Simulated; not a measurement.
**Na3Sb: ab initio molecular dynamics**

Computed with DFT PBE, scalar-relativistic, plane waves, PAW. Cutoff 420 eV, shifted (0.5, 0.5, 0.5 steps) 2×2×2 k-points, Fermi–Dirac smearing of 0.02 eV. The mesh is coarse. Spin–orbit coupling is left out, which matters for the heavy elements here. No spin polarisation.

16 atoms, starting at 1.00 times the perfect crystal's volume (space group P6_3/mmc, the cell as given, not relaxed at this level); Nosé–Hoover thermostat at 200 K, fixed cell; 17 steps of 1.5 fs. The run is short and not equilibrated.

First frame:

```
CELL_PARAMETERS angstrom
2.67750 4.63757 0.00000
-8.03250 4.63757 0.00000
0.00000 0.00000 9.49600
ATOMIC_POSITIONS crystal
Na 0.00000 0.00000 0.25000
Na 0.50000 0.50000 0.25000
Na 0.00000 0.00000 0.75000
Na 0.50000 0.50000 0.75000
Na 0.50000 0.16667 0.58300
Na 0.00000 0.66667 0.58300
Na 0.50000 0.83333 0.08300
Na 0.00000 0.33333 0.08300
Na 0.50000 0.16667 0.91700
Na 0.00000 0.66667 0.91700
Na 0.50000 0.83333 0.41700
Na 0.00000 0.33333 0.41700
Sb 0.50000 0.16667 0.25000
Sb 0.00000 0.66667 0.25000
Sb 0.50000 0.83333 0.75000
Sb 0.00000 0.33333 0.75000
```

* Mean temperature over the second half: 143 K
* Mean pressure over the second half (kinetic part included): 0.3 GPa
* Mean potential energy above the perfect crystal (as given, at volume ratio 1; its own run had another smearing, without effect beside its gap): 7 meV/atom
* Drift of the conserved energy over the run: 0.0066 meV/atom
* Mean-square drift of Na from first to last step (mean shift of all atoms removed): 0.01 Å²
* Mean-square drift of Sb from first to last step (mean shift of all atoms removed): 0.00 Å²

Along the run (potential energy from its first value; pressure with the kinetic part):

```
t (fs) T (K)  ΔE_pot (meV/atom) P (GPa)
   0.0    200                0.0      0.2
   1.5    200                0.0      0.2
   3.0    199                0.2      0.2
   4.5    197                0.4      0.2
   6.0    194                0.7      0.2
   7.5    191                1.1      0.2
   9.0    187                1.6      0.2
  10.5    182                2.2      0.2
  12.0    177                2.8      0.2
  13.5    171                3.5      0.2
  15.0    165                4.3      0.3
  16.5    158                5.1      0.3
  18.0    151                6.0      0.3
  19.5    144                6.9      0.3
  21.0    136                7.8      0.3
  22.5    128                8.7      0.3
  24.0    121                9.7      0.3
  25.5    113               10.6      0.3
```

Cost: 1 run of about 3.4 core-minutes (earlier runs that led there not counted), on Intel Xeon Platinum 8488C (Sapphire Rapids) (shared hosts).